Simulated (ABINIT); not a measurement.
Input of an ABINIT 10.8.3 (patched build) run:

run.abi

```
# Pseudopotentials
pp_dirpath "./"
pseudos "Hf.GGA_PBE-JTH.xml, S.GGA_PBE-JTH.xml"

# Structure
acell 3*1.0 Angstrom
rprim
     3.6396641800     0.0000000000     0.0000000000
    -1.8198320900     3.1520416411     0.0000000000
     0.0000000000     0.0000000000     6.0555624700
ntypat 2
znucl 72 16
natom 3
typat 1 2 2
xred
     0.0000000000     0.0000000000     0.0000000000
     0.3333333333     0.6666666667     0.2360479500
     0.6666666667     0.3333333333     0.7639520500

# Plane-wave basis
ecut 20.0
pawecutdg 40.0

# k points
kptopt 1
ngkpt 6 6 4
nshiftk 1
shiftk 0.0 0.0 0.0

# Exchange and correlation
ixc 11

# Bands and occupations
nband 16
occopt 3
tsmear 0.00183747

# SCF cycle
nstep 100
tolvrs 1.0e-9

# Output
iomode 3
prtwf 0
prtden 0
prteig 0
prtebands 0
enunit 1
prtvol 2
```

Potentials or basis: JTH PAW PBE v2.0.

Run with:

```console
$ abinit run.abi > log 2>&1
```

(1) Estimate the pressure.

(2) Predict the band gap on the k mesh.

(3) Predict the largest force.

Results:

(1) 1.6 GPa.

(2) 1.23 eV, indirect (least direct gap 1.99 eV).

(3) 0.157 eV/Å.

Caveat: spin-orbit coupling is left out, which moves the levels of the heavy elements; this functional lacks dispersion, which binds the layers, so the pressure and a relaxed spacing across them are unreliable.

**Experimental background.**

From “Stress-Tuned Optical Transitions in Layered 1T-MX2 (M= Hf, Zr, Sn; X= S, Se) Crystals”, 2022, arxiv:2210.12074, for a bulk crystal of HfS2: band gap 1.96 eV (indirect).

A measured gap of HfS2 is 1.96 eV (indirect; quoted in “Stress-Tuned Optical Transitions in Layered 1T-MX2 (M= Hf, Zr, Sn; X= S, Se) Crystals”, 2022, arxiv:2210.12074); the calculated 1.23 eV misses it by -0.73 eV. Spin-orbit coupling on Hf is left out. The value is that of PBE on a finite k mesh, which can miss the band edges, without temperature or zero-point motion. Semilocal functionals fall short of measured gaps as a rule. The cell is a database's relaxed one, not the measured one, which moves gaps too.

Timing: the PBE single point behind this (3 atoms in its input) took 29 s of wall time on one thread of Arm Neoverse V1. The host was shared with other jobs, which can slow a run.
